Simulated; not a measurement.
Molecular dynamics of MgTi2O4

Input file:

```yaml
crystal:
  lattice:
    - [0.0, 4.331579, 4.331579]
    - [4.331579, 0.0, 4.331579]
    - [4.331579, 4.331579, 0.0]
  atoms:
    - { symbol: Mg, position: [0.75, 0.75, 0.75] }
    - { symbol: Mg, position: [0.5, 0.5, 0.5] }
    - { symbol: Ti, position: [0.125, 0.125, 0.625] }
    - { symbol: Ti, position: [0.625, 0.125, 0.125] }
    - { symbol: Ti, position: [0.125, 0.125, 0.125] }
    - { symbol: Ti, position: [0.125, 0.625, 0.125] }
    - { symbol: O, position: [0.8989233, 0.3670256, 0.3670256] }
    - { symbol: O, position: [0.3670256, 0.3670256, 0.8989233] }
    - { symbol: O, position: [0.3670256, 0.3670256, 0.3670256] }
    - { symbol: O, position: [0.3510767, 0.8829744, 0.8829744] }
    - { symbol: O, position: [0.8829744, 0.3510767, 0.8829744] }
    - { symbol: O, position: [0.8829744, 0.8829744, 0.3510767] }
    - { symbol: O, position: [0.3670256, 0.8989233, 0.3670256] }
    - { symbol: O, position: [0.8829744, 0.8829744, 0.8829744] }
basis:
  ecutwfc: 420.0
kpoints:
  mp_grid: { grid: [2, 2, 2] }
hamiltonian:
  xc: pbe
scf:
  occupations: { method: fermi_dirac, width: 0.05 }
  lower_state_search: "off"
md:
  timestep: 1
  n_steps: 110
  ensemble: nve
  temperature: 1400.0
  initial_velocities: maxwell_boltzmann
  seed: 574866
```

Launched with:

```bash
$ dft run input.yaml --threads 1 --pin off --max-ram 3072MiB --backend cpu --events-out ev --progress --plain --runs-dir out
```

It starts from an unrelaxed structure (largest force component 0.26 eV/Å).

Output, in part (one step line in 2):

```
md step     0: t =     0.00 fs  T =  1400.0 K  F+E_penalty+E_count = -18405.34921265 eV  E_kin = 2.352532 eV  conserved = -18402.99668067 eV  (7 SCF iters)
md step     2: t =     2.00 fs  T =  1379.8 K  F+E_penalty+E_count = -18405.31516740 eV  E_kin = 2.318526 eV  conserved = -18402.99664113 eV  (9 SCF iters)
md step     4: t =     4.00 fs  T =  1316.0 K  F+E_penalty+E_count = -18405.20791364 eV  E_kin = 2.211396 eV  conserved = -18402.99651732 eV  (9 SCF iters)
md step     6: t =     6.00 fs  T =  1213.4 K  F+E_penalty+E_count = -18405.03535074 eV  E_kin = 2.039041 eV  conserved = -18402.99630965 eV  (3 SCF iters)
md step     8: t =     8.00 fs  T =  1080.0 K  F+E_penalty+E_count = -18404.81078880 eV  E_kin = 1.814765 eV  conserved = -18402.99602364 eV  (3 SCF iters)
md step    10: t =    10.00 fs  T =   926.5 K  F+E_penalty+E_count = -18404.55260851 eV  E_kin = 1.556937 eV  conserved = -18402.99567183 eV  (9 SCF iters)
md step    12: t =    12.00 fs  T =   766.5 K  F+E_penalty+E_count = -18404.28324347 eV  E_kin = 1.287956 eV  conserved = -18402.99528715 eV  (3 SCF iters)
md step    14: t =    14.00 fs  T =   614.3 K  F+E_penalty+E_count = -18404.02709751 eV  E_kin = 1.032179 eV  conserved = -18402.99491888 eV  (3 SCF iters)
md step    16: t =    16.00 fs  T =   483.6 K  F+E_penalty+E_count = -18403.80732966 eV  E_kin = 0.812700 eV  conserved = -18402.99462959 eV  (2 SCF iters)
md step    18: t =    18.00 fs  T =   385.4 K  F+E_penalty+E_count = -18403.64203898 eV  E_kin = 0.647565 eV  conserved = -18402.99447419 eV  (3 SCF iters)
md step    20: t =    20.00 fs  T =   325.2 K  F+E_penalty+E_count = -18403.54094964 eV  E_kin = 0.546472 eV  conserved = -18402.99447753 eV  (8 SCF iters)
md step    22: t =    22.00 fs  T =   303.0 K  F+E_penalty+E_count = -18403.50382922 eV  E_kin = 0.509202 eV  conserved = -18402.99462679 eV  (3 SCF iters)
md step    24: t =    24.00 fs  T =   313.3 K  F+E_penalty+E_count = -18403.52131391 eV  E_kin = 0.526440 eV  conserved = -18402.99487358 eV  (3 SCF iters)
md step    26: t =    26.00 fs  T =   346.8 K  F+E_penalty+E_count = -18403.57784309 eV  E_kin = 0.582690 eV  conserved = -18402.99515329 eV  (3 SCF iters)
md step    28: t =    28.00 fs  T =   392.9 K  F+E_penalty+E_count = -18403.65561479 eV  E_kin = 0.660210 eV  conserved = -18402.99540469 eV  (2 SCF iters)
md step    30: t =    30.00 fs  T =   442.0 K  F+E_penalty+E_count = -18403.73830594 eV  E_kin = 0.742718 eV  conserved = -18402.99558796 eV  (8 SCF iters)
md step    32: t =    32.00 fs  T =   486.8 K  F+E_penalty+E_count = -18403.81369380 eV  E_kin = 0.818008 eV  conserved = -18402.99568615 eV  (3 SCF iters)
md step    34: t =    34.00 fs  T =   523.2 K  F+E_penalty+E_count = -18403.87489111 eV  E_kin = 0.879190 eV  conserved = -18402.99570062 eV  (3 SCF iters)
md step    36: t =    36.00 fs  T =   550.3 K  F+E_penalty+E_count = -18403.92031631 eV  E_kin = 0.924668 eV  conserved = -18402.99564808 eV  (3 SCF iters)
md step    38: t =    38.00 fs  T =   569.6 K  F+E_penalty+E_count = -18403.95265051 eV  E_kin = 0.957093 eV  conserved = -18402.99555767 eV  (3 SCF iters)
md step    40: t =    40.00 fs  T =   584.2 K  F+E_penalty+E_count = -18403.97706414 eV  E_kin = 0.981599 eV  conserved = -18402.99546489 eV  (8 SCF iters)
md step    42: t =    42.00 fs  T =   597.3 K  F+E_penalty+E_count = -18403.99910704 eV  E_kin = 1.003706 eV  conserved = -18402.99540074 eV  (3 SCF iters)
md step    44: t =    44.00 fs  T =   611.4 K  F+E_penalty+E_count = -18404.02280396 eV  E_kin = 1.027422 eV  conserved = -18402.99538214 eV  (2 SCF iters)
md step    46: t =    46.00 fs  T =   627.3 K  F+E_penalty+E_count = -18404.04950891 eV  E_kin = 1.054099 eV  conserved = -18402.99540992 eV  (3 SCF iters)
md step    48: t =    48.00 fs  T =   644.1 K  F+E_penalty+E_count = -18404.07781304 eV  E_kin = 1.082343 eV  conserved = -18402.99547007 eV  (3 SCF iters)
md step    50: t =    50.00 fs  T =   659.9 K  F+E_penalty+E_count = -18404.10436959 eV  E_kin = 1.108830 eV  conserved = -18402.99553962 eV  (9 SCF iters)
md step    52: t =    52.00 fs  T =   672.2 K  F+E_penalty+E_count = -18404.12516707 eV  E_kin = 1.129567 eV  conserved = -18402.99559996 eV  (3 SCF iters)
md step    54: t =    54.00 fs  T =   679.1 K  F+E_penalty+E_count = -18404.13672365 eV  E_kin = 1.141084 eV  conserved = -18402.99564013 eV  (3 SCF iters)
md step    56: t =    56.00 fs  T =   679.1 K  F+E_penalty+E_count = -18404.13684517 eV  E_kin = 1.141188 eV  conserved = -18402.99565710 eV  (3 SCF iters)
md step    58: t =    58.00 fs  T =   672.0 K  F+E_penalty+E_count = -18404.12491179 eV  E_kin = 1.129262 eV  conserved = -18402.99564996 eV  (2 SCF iters)
md step    60: t =    60.00 fs  T =   658.4 K  F+E_penalty+E_count = -18404.10197946 eV  E_kin = 1.106363 eV  conserved = -18402.99561661 eV  (8 SCF iters)
md step    62: t =    62.00 fs  T =   640.0 K  F+E_penalty+E_count = -18404.07096581 eV  E_kin = 1.075415 eV  conserved = -18402.99555040 eV  (3 SCF iters)
md step    64: t =    64.00 fs  T =   619.7 K  F+E_penalty+E_count = -18404.03682620 eV  E_kin = 1.041373 eV  conserved = -18402.99545321 eV  (3 SCF iters)
md step    66: t =    66.00 fs  T =   601.7 K  F+E_penalty+E_count = -18404.00640706 eV  E_kin = 1.011073 eV  conserved = -18402.99533434 eV  (3 SCF iters)
md step    68: t =    68.00 fs  T =   590.7 K  F+E_penalty+E_count = -18403.98773098 eV  E_kin = 0.992518 eV  conserved = -18402.99521332 eV  (2 SCF iters)
md step    70: t =    70.00 fs  T =   591.2 K  F+E_penalty+E_count = -18403.98857138 eV  E_kin = 0.993446 eV  conserved = -18402.99512541 eV  (8 SCF iters)
md step    72: t =    72.00 fs  T =   606.6 K  F+E_penalty+E_count = -18404.01440205 eV  E_kin = 1.019295 eV  conserved = -18402.99510702 eV  (3 SCF iters)
md step    74: t =    74.00 fs  T =   637.4 K  F+E_penalty+E_count = -18404.06624174 eV  E_kin = 1.071060 eV  conserved = -18402.99518201 eV  (3 SCF iters)
md step    76: t =    76.00 fs  T =   680.8 K  F+E_penalty+E_count = -18404.13931541 eV  E_kin = 1.143972 eV  conserved = -18402.99534338 eV  (3 SCF iters)
md step    78: t =    78.00 fs  T =   730.7 K  F+E_penalty+E_count = -18404.22344809 eV  E_kin = 1.227896 eV  conserved = -18402.99555206 eV  (3 SCF iters)
md step    80: t =    80.00 fs  T =   779.4 K  F+E_penalty+E_count = -18404.30541444 eV  E_kin = 1.309662 eV  conserved = -18402.99575270 eV  (9 SCF iters)
md step    82: t =    82.00 fs  T =   819.2 K  F+E_penalty+E_count = -18404.37246747 eV  E_kin = 1.376580 eV  conserved = -18402.99588741 eV  (3 SCF iters)
md step    84: t =    84.00 fs  T =   844.9 K  F+E_penalty+E_count = -18404.41572422 eV  E_kin = 1.419800 eV  conserved = -18402.99592415 eV  (3 SCF iters)
md step    86: t =    86.00 fs  T =   854.8 K  F+E_penalty+E_count = -18404.43222307 eV  E_kin = 1.436360 eV  conserved = -18402.99586282 eV  (3 SCF iters)
md step    88: t =    88.00 fs  T =   850.6 K  F+E_penalty+E_count = -18404.42500377 eV  E_kin = 1.429267 eV  conserved = -18402.99573628 eV  (3 SCF iters)
md step    90: t =    90.00 fs  T =   836.6 K  F+E_penalty+E_count = -18404.40141937 eV  E_kin = 1.405835 eV  conserved = -18402.99558433 eV  (9 SCF iters)
md step    92: t =    92.00 fs  T =   818.4 K  F+E_penalty+E_count = -18404.37060537 eV  E_kin = 1.375157 eV  conserved = -18402.99544824 eV  (3 SCF iters)
md step    94: t =    94.00 fs  T =   800.8 K  F+E_penalty+E_count = -18404.34103734 eV  E_kin = 1.345684 eV  conserved = -18402.99535286 eV  (3 SCF iters)
md step    96: t =    96.00 fs  T =   787.6 K  F+E_penalty+E_count = -18404.31878627 eV  E_kin = 1.323478 eV  conserved = -18402.99530847 eV  (2 SCF iters)
md step    98: t =    98.00 fs  T =   780.4 K  F+E_penalty+E_count = -18404.30672079 eV  E_kin = 1.311408 eV  conserved = -18402.99531231 eV  (3 SCF iters)
md step   100: t =   100.00 fs  T =   779.1 K  F+E_penalty+E_count = -18404.30460413 eV  E_kin = 1.309252 eV  conserved = -18402.99535181 eV  (8 SCF iters)
md step   102: t =   102.00 fs  T =   782.2 K  F+E_penalty+E_count = -18404.30984378 eV  E_kin = 1.314432 eV  conserved = -18402.99541201 eV  (3 SCF iters)
md step   104: t =   104.00 fs  T =   787.3 K  F+E_penalty+E_count = -18404.31849207 eV  E_kin = 1.323012 eV  conserved = -18402.99547971 eV  (3 SCF iters)
md step   106: t =   106.00 fs  T =   791.8 K  F+E_penalty+E_count = -18404.32610383 eV  E_kin = 1.330555 eV  conserved = -18402.99554905 eV  (3 SCF iters)
md step   108: t =   108.00 fs  T =   793.1 K  F+E_penalty+E_count = -18404.32829918 eV  E_kin = 1.332684 eV  conserved = -18402.99561490 eV  (2 SCF iters)
md step   110: t =   110.00 fs  T =   788.8 K  F+E_penalty+E_count = -18404.32117832 eV  E_kin = 1.325509 eV  conserved = -18402.99566921 eV  (9 SCF iters)
```

All steps were run. The conserved energy stayed within 0.16 meV per atom of its start (net change 0.072 meV per atom), so the integration is sound. The temperature averaged 0.52 of the 1400 K drawn at the start: a run that starts near a minimum puts about half its kinetic energy into the potential. A run of 0.11 ps of so small a system gives no equilibrium averages. Limits of this set-up: coarse k mesh.

Mean squared displacements from the first frame to the last, about the centre of mass: Mg 0.01 Å², Ti 0.02 Å², O 0.02 Å².

Last frame:

```xyz
14
Lattice="0.0000 4.3316 4.3316 4.3316 0.0000 4.3316 4.3316 4.3316 0.0000" Properties=species:S:1:pos:R:3
Mg 6.373 6.569 6.447
Mg 4.349 4.360 4.274
Ti 3.252 3.161 1.263
Ti 1.162 3.326 3.146
Ti 1.103 1.054 1.160
Ti 3.186 1.013 3.188
O 3.330 5.504 5.446
O 5.548 5.571 3.214
O 3.266 3.140 3.210
O 7.575 5.403 5.285
O 5.250 7.778 5.355
O 5.221 5.336 7.688
O 5.597 3.116 5.270
O 7.572 7.642 7.729
```

Run time: 10 min on 1 thread of Arm Neoverse N1, on a shared host, peak memory 0.55 GiB.
